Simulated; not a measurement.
## Sr: all-electron results

```xyz
2
Lattice="4.3012 0.0000 0.0000 -2.1506 3.7249 0.0000 0.0000 0.0000 7.0446" Properties=species:S:1:pos:R:3 pbc="T T T"
Sr    0.0000    2.4833    1.7611
Sr    2.1506    1.2416    5.2834
```

Atoms are numbered in the order listed.

Conventional cell: a = 4.301 Å, b = 4.301 Å, c = 7.045 Å, α = 90.00°, β = 90.00°, γ = 120.00°. Sr (atom 1) is surrounded by 12 Sr at 4.30 to 4.31 Å.

The cell is the one relaxed in the Materials Project (mp-139), not relaxed further here; entries there can be hypothetical.

Computed with an electronic-structure code, DFT, r2SCAN, all-electron LAPW, scalar-relativistic.

Numerical set-up: a Γ-centred 11×11×6 k mesh, Fermi–Dirac smearing of 0.05 eV, basis error target 0.25 meV/atom, no spin polarisation.

* Band gap: none at this level of theory (metallic, semimetallic, or a small gap that the functional closes)
* Volume per atom: 56.43 Å³

**Question.** Stress xx, yy, zz (compression positive): what does the calculation give?

**Answer.** 0.07, 0.07, 0.36 GPa.

**Question.** Give the computed value. Density of states at the Fermi level (0.2 eV bin).

**Answer.** 1.20 states/eV per cell.

**Question.** Pressure at this cell: what does the calculation give?

**Answer.** 0.16 GPa.

Cost: the run behind this (2 atoms in its input) took 15 s of wall time on one thread of Arm Neoverse V2, with a peak memory of 0.38 GiB. Launch command: `dft run input.yaml --threads 1 --pin off --max-ram 2048MiB --backend cpu --events-out ev --progress --plain --runs-dir out`. The host was shared, so the time is rough. The program was a development build.
